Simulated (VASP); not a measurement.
# HfS2 (P-3m1) in VASP: notebook, part 3 of 3

VASP 6.6.1.

## Step 6: Band structure, PBE

Input file POSCAR:

```
HfS2
1.0
    3.6396641800      0.0000000000      0.0000000000
   -1.8198320900      3.1520416411      0.0000000000
    0.0000000000      0.0000000000      6.0555624700
Hf S
1 2
Direct
    0.0000000000      0.0000000000      0.0000000000
    0.3333333333      0.6666666667      0.2360479500
    0.6666666667      0.3333333333      0.7639520500
```

Input file INCAR.step1:

```
SYSTEM = HfS2
ALGO = Normal ; EDIFF = 1E-6
ENCUT = 550 ; GGA = PE
ISIF = 2 ; ISMEAR = -1
LASPH = .True. ; LCHARG = .True.
LMAXMIX = 4 ; LREAL = .False.
LWAVE = .False. ; NELM = 80
PREC = Accurate ; SIGMA = 0.05
```

Input file KPOINTS.step1:

```
k-points
0
Gamma
  8 8 5
  0 0 0
```

Input file INCAR.step2:

```
SYSTEM = HfS2
ALGO = Normal ; EDIFF = 1E-6
ENCUT = 550 ; GGA = PE
ICHARG = 11 ; ISIF = 2
ISMEAR = 0 ; LASPH = .True.
LCHARG = .False. ; LMAXMIX = 4
LREAL = .False. ; LWAVE = .False.
NELM = 80 ; PREC = Accurate
SIGMA = 0.05
```

Input file KPOINTS.step2:

```
path GMKGALHA,LM,KH
20
line-mode
reciprocal
 0.0000000000  0.0000000000  0.0000000000  G
 0.5000000000  0.0000000000  0.0000000000  M

 0.5000000000  0.0000000000  0.0000000000  M
 0.3333333333  0.3333333333  0.0000000000  K

 0.3333333333  0.3333333333  0.0000000000  K
 0.0000000000  0.0000000000  0.0000000000  G

 0.0000000000  0.0000000000  0.0000000000  G
 0.0000000000  0.0000000000  0.5000000000  A

 0.0000000000  0.0000000000  0.5000000000  A
 0.5000000000  0.0000000000  0.5000000000  L

 0.5000000000  0.0000000000  0.5000000000  L
 0.3333333333  0.3333333333  0.5000000000  H

 0.3333333333  0.3333333333  0.5000000000  H
 0.0000000000  0.0000000000  0.5000000000  A

 0.5000000000  0.0000000000  0.5000000000  L
 0.5000000000  0.0000000000  0.0000000000  M

 0.3333333333  0.3333333333  0.0000000000  K
 0.3333333333  0.3333333333  0.5000000000  H
```

Potentials or basis: VASP PAW PBE potentials, release 64 (Hf_sv_GW, S_GW).

Launch:

```
cat potpaw_PBE.64/Hf_sv_GW/POTCAR potpaw_PBE.64/S_GW/POTCAR > POTCAR
cp INCAR.step1 INCAR
cp KPOINTS.step1 KPOINTS
mpirun -np 1 vasp_std > vasp.out
cp INCAR.step2 INCAR
cp KPOINTS.step2 KPOINTS
mpirun -np 1 vasp_std > vasp.out
```

OUTCAR:

```text
SYSTEM = HfS2
   EDIFF = 1E-6
   ENCUT = 550
   GGA = PE
   ICHARG = 11
   ISIF = 2
   ISMEAR = 0
   LASPH = .True.
   LREAL = .False.
   NELM = 80
   PREC = Accurate

 ion  position               nearest neighbor table
   1  0.000  0.000  0.000-   2 2.54   3 2.54   2 2.54   3 2.54   3 2.54   2 2.54
   2  0.333  0.667  0.236-   1 2.54   1 2.54   1 2.54
   3  0.667  0.333  0.764-   1 2.54   1 2.54   1 2.54

  LATTYP: Found a hexagonal cell.
 ALAT       =     3.6396641800
 C/A-ratio  =     1.6637695596

  Lattice vectors:

 A1 = (   3.6396641800,   0.0000000000,   0.0000000000)
 A2 = (  -1.8198320900,   3.1520416411,   0.0000000000)
 A3 = (   0.0000000000,   0.0000000000,   6.0555624700)

Analysis of symmetry for initial positions (statically):
=====================================================================
 Subroutine PRICEL returns:
 Original cell was already a primitive cell.

 Routine SETGRP: Setting up the symmetry group for a
 hexagonal supercell.

 Subroutine GETGRP returns: Found 12 space group operations
 (whereof 12 operations were pure point group operations)
 out of a pool of 24 trial point group operations.

The static configuration has the point symmetry D_3d.

Analysis of symmetry for dynamics (positions and initial velocities):
=====================================================================
 Subroutine PRICEL returns:
 Original cell was already a primitive cell.

 Routine SETGRP: Setting up the symmetry group for a
 hexagonal supercell.

 Subroutine GETGRP returns: Found 12 space group operations
 (whereof 12 operations were pure point group operations)
 out of a pool of 24 trial point group operations.

The dynamic configuration has the point symmetry D_3d.

 Subroutine INISYM returns: Found 12 space group operations
 (whereof 12 operations are pure point group operations),
 and found     1 'primitive' translations

----------------------------------------------------------------------------------------

                                     Primitive cell

  volume of cell :      69.4717

  direct lattice vectors                    reciprocal lattice vectors
     3.639664180  0.000000000  0.000000000     0.274750623  0.158627346  0.000000000
    -1.819832090  3.152041641  0.000000000     0.000000000  0.317254692  0.000000000
     0.000000000  0.000000000  6.055562470     0.000000000  0.000000000  0.165137426

  length of vectors
     3.639664180  3.639664180  6.055562470     0.317254692  0.317254692  0.165137426

  position of ions in fractional coordinates (direct lattice)
     0.000000000  0.000000000  0.000000000
     0.333333333  0.666666667  0.236047950
     0.666666667  0.333333333  0.763952050

  ion indices of the primitive-cell ions
   primitive index   ion index
                 1           1
                 2           2
                 3           3

----------------------------------------------------------------------------------------

 KPOINTS: path GMKGALHA,LM,KH

Interpolating k-points between supplied coordinates.

 Line segments in fractional coordinates (reciprocal lattice):
    0.000000  0.000000  0.000000  ...  0.500000  0.000000  0.000000
    0.500000  0.000000  0.000000  ...  0.333333  0.333333  0.000000
    0.333333  0.333333  0.000000  ...  0.000000  0.000000  0.000000
    0.000000  0.000000  0.000000  ...  0.000000  0.000000  0.500000
    0.000000  0.000000  0.500000  ...  0.500000  0.000000  0.500000
    0.500000  0.000000  0.500000  ...  0.333333  0.333333  0.500000
    0.333333  0.333333  0.500000  ...  0.000000  0.000000  0.500000
    0.500000  0.000000  0.500000  ...  0.500000  0.000000  0.000000
    0.333333  0.333333  0.000000  ...  0.333333  0.333333  0.500000

 Generated    20 points on each line segment, for a total of    180 k-points:

 Following reciprocal coordinates:
            Coordinates               Weight
  0.000000  0.000000  0.000000      0.005556
  0.026316  0.000000  0.000000      0.005556
  0.052632  0.000000  0.000000      0.005556
  0.078947  0.000000  0.000000      0.005556
  0.105263  0.000000  0.000000      0.005556
  0.131579  0.000000  0.000000      0.005556
[... 16 lines left out ...]
  0.482456  0.035088  0.000000      0.005556
  0.473684  0.052632  0.000000      0.005556
 [... further k-points ...]
   k-points           NKPTS =    180   k-points in BZ     NKDIM =    180   number of bands    NBANDS=     16
   number of dos      NEDOS =    301   number of ions     NIONS =      3
   total plane-waves  NPLWV =  37632
   dimension x,y,z NGX =    28 NGY =   28 NGZ =   48
   dimension x,y,z NGXF=    56 NGYF=   56 NGZF=   96
   ions per type =               1   2
   NGX,Y,Z   is equivalent  to a cutoff of  12.79, 12.79, 13.18 a.u.
   NGXF,Y,Z  is equivalent  to a cutoff of  25.58, 25.58, 26.36 a.u.
 SYSTEM =  HfS2
   PREC   = accura    normal or accurate (medium, high low for compatibility)
   ISTART =      0    job   : 0-new  1-cont  2-samecut
   ICHARG =     11    charge: 1-file 2-atom 10-const
   ISPIN  =      1    spin polarized calculation?
   LNONCOLLINEAR =      F non collinear calculations
   LSORBIT =      F    spin-orbit coupling
   LASPH  =      T    aspherical Exc in radial PAW
   ENCUT  =  550.0 eV  40.42 Ry    6.36 a.u.   6.96  6.96 11.58*2*pi/ulx,y,z
   NELM   =     80;   NELMIN=  2; NELMDL=  0     # of ELM steps
   EDIFF  = 0.1E-05   stopping-criterion for ELM
   LREAL  =      F    real-space projection
   EDIFFG = 0.1E-04   stopping-criterion for IOM
   NSW    =      0    number of steps for IOM
   IBRION =     -1    ionic relax: 0-MD 1-quasi-New 2-CG
   NFREE  =      0    steps in history (QN), initial steepest desc. (CG)
   ISIF   =      2    stress and relaxation
   ISYM   =      2    0-nonsym 1-usesym 2-fastsym
   POTIM  = 0.5000    time-step for ionic-motion
   TEBEG  =    0.0;   TEEND  =   0.0 temperature during run
   PSTRESS=    0.0 pullay stress
   NELECT =      24.0000    total number of electrons
   NUPDOWN=      -1.0000    fix difference up-down
   EMIN   =  10.00;   EMAX   =-10.00  energy-range for DOS
   EFERMI =   0.00;   METHOD = LEGACY
   ISMEAR =     0;   SIGMA  =   0.05  broadening in eV -4-tet -1-fermi 0-gaus
   EFERMI_NEDOS =   21; number of points for ismear=-14 and -15
   IALGO  =     38    algorithm
   IMIX   =      4    mixing-type and parameters
     AMIX     =   0.40;   BMIX     =  1.00
     AMIX_MAG =   1.60;   BMIX_MAG =  1.00
  volume/ion in A,a.u.               =      23.16       156.27
  Fermi-wavevector in a.u.,A,eV,Ry     =   1.148707  2.170742 17.953270  1.319528
  Thomas-Fermi vector in A             =   2.285381
   LORBIT       =      0    0 simple, 1 ext, 2 COOP (PROOUT), +10 PAW based schemes
   GGA     = PE    functional components
   LHFCALC =     F    Hartree Fock is set to
   AEXX    =    0.0000 exact exchange contribution
   IVDW    =     0    specifies the selected vdW correction
   LEPSILON=     F    determine dielectric tensor
   LRPA    =     F    only Hartree local field effects (RPA)
 non-spin polarized calculation
 Gauss-broadening in eV      SIGMA  =   0.05
  energy-cutoff  :      550.00
  volume of cell :       69.47
 maximum number of plane-waves:      2053
 NGX is ok and might be reduce to    28

 number of electron      23.9999998 magnetization

 Free energy of the ion-electron system (eV)
  ---------------------------------------------------
  ext. energy  EPLUGINS =         0.00000000
  ---------------------------------------------------
  free energy    TOTEN  =       -25.12728156 eV

  energy without entropy =      -25.12728156  energy(sigma->0) =      -25.12728156

 E-fermi :   4.4626     XC(G=0):  -9.5788

 val. band max:        4.1388848746   @ k =   0.0702   0.0702   0.0000
 cond. band min:       5.3207852141   @ k =   0.5000   0.0000   0.5000
 fundamental gap:      1.1819003395
 Fermi energy:         4.4626390699

 k-point     1 :       0.0000    0.0000    0.0000
  band No.  band energies     occupation
      1     -57.9293      2.00000
      2     -26.5456      2.00000
      3     -26.4321      2.00000
      4     -26.4321      2.00000
      5      -8.8629      2.00000
      6      -7.2050      2.00000
[... 8 lines left out ...]
     15       6.8415      0.00000
     16       9.6964      0.00000
[... 420 lines left out ...]
  band No.  band energies     occupation
      1     -57.9231      2.00000
      2     -26.6195      2.00000
      3     -26.5080      2.00000
      4     -26.4784      2.00000
      5      -7.6158      2.00000
      6      -7.2006      2.00000
[... 8 lines left out ...]
     15       8.1682      0.00000
     16      10.3761      0.00000

 [... further k-points ...]

------------------------ aborting loop because EDIFF is reached ----------------------------------------

  FORCE on cell =-STRESS in cart. coord.  units (eV):
  Direction    XX          YY          ZZ          XY          YZ          ZX
  --------------------------------------------------------------------------------------
  -------------------------------------------------------------------------------------
  Total        2.3768418      2.3768418      1.4660277      0.0000000      0.0000000      0.0000000
  in kB       54.8154649     54.8154649     33.8099868      0.0000000      0.0000000      0.0000000
  external PRESSURE =      47.8136388 kB  Pullay stress =       0.0000000 kB

 VOLUME and BASIS-vectors are now :
 -----------------------------------------------------------------------------
  energy-cutoff  :      550.00
  volume of cell :       69.47
      direct lattice vectors                 reciprocal lattice vectors
     3.639664180  0.000000000  0.000000000     0.274750623  0.158627346  0.000000000
    -1.819832090  3.152041641  0.000000000     0.000000000  0.317254692  0.000000000
     0.000000000  0.000000000  6.055562470     0.000000000  0.000000000  0.165137426

 POSITION                                       TOTAL-FORCE (eV/Angst)
 -----------------------------------------------------------------------------------
      0.00000      0.00000      0.00000        -0.000000      0.000000      0.000000
     -0.00000      2.10136      1.42940        -0.000000      0.000000      0.046503
      1.81983      1.05068      4.62616         0.000000     -0.000000     -0.046503
 -----------------------------------------------------------------------------------
    total drift:                                0.000000     -0.000000     -0.000000

  FREE ENERGIE OF THE ION-ELECTRON SYSTEM (eV)
  ---------------------------------------------------
  free  energy   TOTEN  =       -25.1272815593 eV

  energy  without entropy=      -25.1272815593  energy(sigma->0) =      -25.12728156
```

Wall time 2.4 min (1 thread of Intel Xeon Platinum 8375C at 2.90GHz (Ice Lake), shared host); peak memory 0.39 GiB.

What came out:

| Quantity | Value |
| --- | --- |
| Band gap on the k mesh | 1.21 eV, indirect (least direct gap 1.92 eV) |
| Band gap along the path | 1.18 eV, indirect (least direct gap 1.98 eV) |

Levels at the corners of the path, in eV from the valence-band top:
| point | band 9 | band 10 | band 11 | band 12 | band 13 | band 14 | band 15 | band 16 |
| --- | --- | --- | --- | --- | --- | --- | --- | --- |
| Γ | -2.76 | -0.06 | -0.04 | -0.04 | 2.02 | 2.02 | 2.70 | 5.56 |
| M | -2.45 | -2.39 | -1.75 | -1.24 | 1.33 | 4.06 | 4.07 | 6.37 |
| M | -2.45 | -2.39 | -1.75 | -1.24 | 1.33 | 4.06 | 4.07 | 6.37 |
| K | -3.45 | -2.03 | -2.03 | -1.63 | 2.62 | 3.74 | 3.74 | 5.73 |
| K | -3.45 | -2.03 | -2.03 | -1.63 | 2.62 | 3.74 | 3.74 | 5.73 |
| Γ | -2.76 | -0.06 | -0.04 | -0.04 | 2.02 | 2.02 | 2.70 | 5.53 |
| Γ | -2.76 | -0.06 | -0.04 | -0.04 | 2.02 | 2.02 | 2.70 | 5.57 |
| A | -2.73 | -1.60 | -0.13 | -0.13 | 1.99 | 1.99 | 2.96 | 5.92 |
| A | -2.73 | -1.60 | -0.13 | -0.13 | 1.99 | 1.99 | 2.96 | 5.90 |
| L | -2.55 | -2.27 | -1.06 | -0.90 | 1.18 | 4.05 | 4.11 | 5.86 |
| L | -2.55 | -2.27 | -1.06 | -0.90 | 1.18 | 4.05 | 4.11 | 5.86 |
| H | -3.60 | -2.03 | -1.76 | -1.76 | 2.78 | 3.45 | 3.45 | 6.22 |
| H | -3.60 | -2.03 | -1.76 | -1.76 | 2.78 | 3.45 | 3.45 | 6.22 |
| A | -2.73 | -1.60 | -0.13 | -0.13 | 1.99 | 1.99 | 2.96 | 5.90 |
| L | -2.55 | -2.27 | -1.06 | -0.90 | 1.18 | 4.05 | 4.11 | 5.86 |
| M | -2.45 | -2.39 | -1.75 | -1.24 | 1.33 | 4.06 | 4.07 | 6.37 |
| K | -3.45 | -2.03 | -2.03 | -1.63 | 2.62 | 3.74 | 3.74 | 5.73 |
| H | -3.60 | -2.03 | -1.76 | -1.76 | 2.78 | 3.45 | 3.45 | 6.22 |

Caveat: the log is that of the step along the path at fixed density, whose energy, stress, charges and moments have no meaning; spin-orbit coupling is left out, which moves the levels of the heavy elements; this functional lacks dispersion, which binds the layers, so the pressure and a relaxed spacing across them are unreliable.

## Step 7: The runs side by side

| task | level | potentials or basis | k mesh | cutoff (eV) | smearing | cutoff of the response function | frequency points | empty bands | GW scheme | GW iterations | mesh quality | gap on the mesh (eV) |
| --- | --- | --- | --- | --- | --- | --- | --- | --- | --- | --- | --- | --- |
| evGW0 quasiparticle levels | LDA | VASP PAW LDA potentials, release 64 (Hf_sv_GW, S_GW) | 4 × 4 × 2 | 500 | gaussian 0.01 eV | 100 | 64 | 157 | evGW0 | 4 | coarse | - |
| band structure | PBE | VASP PAW PBE potentials, release 64 (Hf, S) | 8 × 8 × 5 | 500 | fermi-dirac 0.05 eV | - | - | - | - | - | not flagged | 1.20 |
| band structure | PBE | VASP PAW PBE potentials, release 64 (Hf_pv, S) | 8 × 8 × 5 | 520 | fermi-dirac 0.05 eV | - | - | - | - | - | not flagged | 1.22 |
| band structure | PBE | VASP PAW PBE potentials, release 64 (Hf_sv_GW, S_GW) | 8 × 8 × 5 | 600 | fermi-dirac 0.05 eV | - | - | - | - | - | not flagged | 1.21 |
| band structure | PBE | VASP PAW PBE potentials, release 64 (Hf_sv_GW, S_GW) | 8 × 8 × 5 | 550 | fermi-dirac 0.05 eV | - | - | - | - | - | not flagged | 1.21 |

Alike in all rows: no spin polarisation; cell as given.

Caveats: some runs use coarse meshes; spin-orbit coupling is left out, which moves the levels of the heavy elements; this functional lacks dispersion, which binds the layers, so the pressure and a relaxed spacing across them are unreliable (some runs); bands, screening cutoff and mesh are small and nothing is extrapolated, so the quasiparticle values aren't converged (some runs).

Absolute energies hang on the potentials; compare differences alone.

## Step 8: Comparison with measurements

Step 3. Measured gap of HfS2: 1.96 eV (indirect; quoted in “Stress-Tuned Optical Transitions in Layered 1T-MX2 (M= Hf, Zr, Sn; X= S, Se) Crystals”, 2022, arxiv:2210.12074). This calculation gives 1.18 eV (-0.78 eV). Spin-orbit coupling on Hf is left out. The value is that of PBE, without temperature or zero-point motion. Semilocal functionals fall short of measured gaps as a rule. The cell is a database's relaxed one, not the measured one, which moves gaps too.

Step 4. Against the measured gap of HfS2, 1.96 eV (indirect; quoted in “Stress-Tuned Optical Transitions in Layered 1T-MX2 (M= Hf, Zr, Sn; X= S, Se) Crystals”, 2022, arxiv:2210.12074), the calculated 1.20 eV is off by -0.76 eV. Spin-orbit coupling on Hf is left out. The value is that of PBE, without temperature or zero-point motion. Semilocal functionals fall short of measured gaps as a rule. The cell is a database's relaxed one, not the measured one, which moves gaps too.

Step 5. A measured gap of HfS2 is 1.96 eV (indirect; quoted in “Stress-Tuned Optical Transitions in Layered 1T-MX2 (M=Hf, Zr, Sn; X=S, Se) Crystals”, 2022, pmc:9565717); the calculated 1.18 eV misses it by -0.78 eV. Spin-orbit coupling on Hf is left out. The value is that of PBE, without temperature or zero-point motion. Semilocal functionals fall short of measured gaps as a rule. The cell is a database's relaxed one, not the measured one, which moves gaps too.

Step 6. Against the measured gap of HfS2, 1.96 eV (indirect; quoted in “Stress-Tuned Optical Transitions in Layered 1T-MX2 (M=Hf, Zr, Sn; X=S, Se) Crystals”, 2022, pmc:9565717), the calculated 1.18 eV is off by -0.78 eV. Spin-orbit coupling on Hf is left out. The value is that of PBE, without temperature or zero-point motion. Semilocal functionals fall short of measured gaps as a rule. The cell is a database's relaxed one, not the measured one, which moves gaps too.
